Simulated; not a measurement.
All numbers below come from DFT PBE, scalar-relativistic, plane waves, PAW. All cells share a 420 eV cutoff and Γ-centred k meshes spaced at most about 0.3 Å⁻¹ (about 0.25 or finer for metals, 2π included). No spin polarisation in the final relaxations.

These are static total energies at zero pressure. Lower structures may exist.

Question: Order these relaxed structures of CdS by energy, lowest first, with the energy over the lowest of them.
A.

Space group P-6m2 (No. 187). a = 3.788 Å, b = 3.788 Å, c = 3.445 Å, α = 90.00°, β = 90.00°, γ = 120.00°
```tsv
atom	site	symmetry	x	y	z
Cd	1b	-6m2	0.0000	0.0000	0.5000
S	1e	-6m2	0.6667	0.3333	0.0000
```

B.

Space group Fm-3m (No. 225). a = 5.495 Å, b = 5.495 Å, c = 5.495 Å, α = 90.00°, β = 90.00°, γ = 90.00°
```csv
atom,site,symmetry,x,y,z
Cd,4a,m-3m,0.0000,0.0000,0.0000
S,4b,m-3m,0.5000,0.0000,0.0000
```

C.

Space group P6_3mc (No. 186). a = 4.197 Å, b = 4.197 Å, c = 6.828 Å, α = 90.00°, β = 90.00°, γ = 120.00°
| atom | site | symmetry | x | y | z |
| --- | --- | --- | --- | --- | --- |
| Cd | 2b | 3m. | 0.3333 | 0.6667 | 0.0042 |
| S | 2b | 3m. | 0.3333 | 0.6667 | 0.3808 |

D.

Space group Pmmm (No. 47). a = 3.198 Å, b = 5.945 Å, c = 7.733 Å, α = 90.00°, β = 90.00°, γ = 90.00°
```csv
atom,site,symmetry,x,y,z
Cd,2s,mm2,0.5000,0.0000,0.1779
S,2p,m2m,0.5000,0.8259,0.5000
```

Answer: C (0 meV/atom), B (136 meV/atom), A (333 meV/atom), D (860 meV/atom). Forms: C wurtzite type, P6_3mc; B rock salt type, Fm-3m; A tungsten carbide type, P-6m2; D Pmmm. Counting S atoms around Cd (those within 1.25 times the shortest such distance or 1.15 times the sum of covalent radii): C has Cd 4; B has Cd 6; A has Cd 6; D has Cd 2. D holds S–S pairs (shortest 2.07 Å) (bonds between like non-metal atoms; other contacts aren't counted).

No dispersion correction is applied, so the spacing and binding between layers, chains or molecules are poorly described (Pmmm), and this can change margins and order among such cells. The P6_3mc cell at 26.0 Å³/atom was relaxed from a cell as deposited in COD. The Fm-3m cell at 20.7 Å³/atom was relaxed from a Materials Project cell. Cells relaxed within their symmetry can be saddle points. Some structure types and database cells were kept out of the candidates from the start, so a known form may be missing.

Run times: 4 of the runs behind this (PBE cell relaxation; inputs of 2 to 4 atoms) took 38 s to 18 min of wall time each, on one thread of Intel Xeon at 2.5 GHz (Skylake/Cascade Lake). Launch command: `dft run input.yaml --threads 1 --pin off --max-ram 2560MiB --backend cpu --events-out ev --progress --plain --runs-dir out`. The hosts were shared, and the program was a development build.
